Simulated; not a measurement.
Runs of the program on CoTe2 (Mattagamite). Symmetry: Pnnm, No. 58, orthorhombic system. The conventional cell has a = 5.301 Å, b = 6.298 Å, c = 3.882 Å, α = 90.00°, β = 90.00°, γ = 90.00°. Te (site symmetry m) is surrounded by 3 Co at 2.55 to 2.60 Å and 1 Te at 2.92 Å. Co (site symmetry 2/m) is surrounded by 6 Te at 2.55 to 2.60 Å.

```csv
task,level,cell,smearing,points for each segment of the path,gap on the mesh (eV),pressure (GPa),moment (μB),relaxed volume (Å³/atom),largest force (eV/Å)
relaxation of cell and atoms,revPBE,relaxed,fermi-dirac 0.05 eV,-,none,0.0,(a),22.60,-
single point,PBE,as given,gaussian 0.012 eV,-,none,(c),1.39,-,0.34
band structure,BLYP,as given,fermi-dirac 0.05 eV,14,none,8.6,1.00,-,(b)
relaxation of cell and atoms,BLYP,relaxed,fermi-dirac 0.05 eV,-,none,0.0,1.71,24.09,-
```

Alike in all rows: potentials or basis built-in PAW; spin collinear, ferromagnetic start; k mesh 5 × 4 × 7; cutoff (eV) 420.

Q: Estimate the missing entries.

A: (a) 1.61; (b) 0.29; (c) 2.0.

Caveats: the PAW data sets come from PBE, with cores solved anew for the run's functional, which leaves a small shift of forces and pressure (some runs); the plane-wave basis is chosen anew once the cell has moved, so the energies of steps on either side of that aren't comparable (some runs); spin-orbit coupling is left out, which moves the levels of the heavy elements (some runs); the volume moved by +12 % from the deposited cell, more than functionals usually miss (some runs).

A k mesh can miss the band edges, and the runs leave out spin-orbit coupling on Te.

A gap of «none» marks a metal or a gap under the smearing width.

Wall times with 6 atoms in the input: PBE single point, 18 s; BLYP band structure, 63 s; revPBE cell relaxation, 2.7 min; BLYP cell relaxation, 2.9 min. They ran on 2 threads of Intel Xeon Platinum 8488C (Sapphire Rapids). Launch command: `dft run input.yaml --threads 2 --pin off --max-ram 5632MiB --backend cpu --events-out ev --progress --plain --runs-dir out`. Each time covers all that its run computed. The hosts were shared, so the times are rough. The program was a development build.
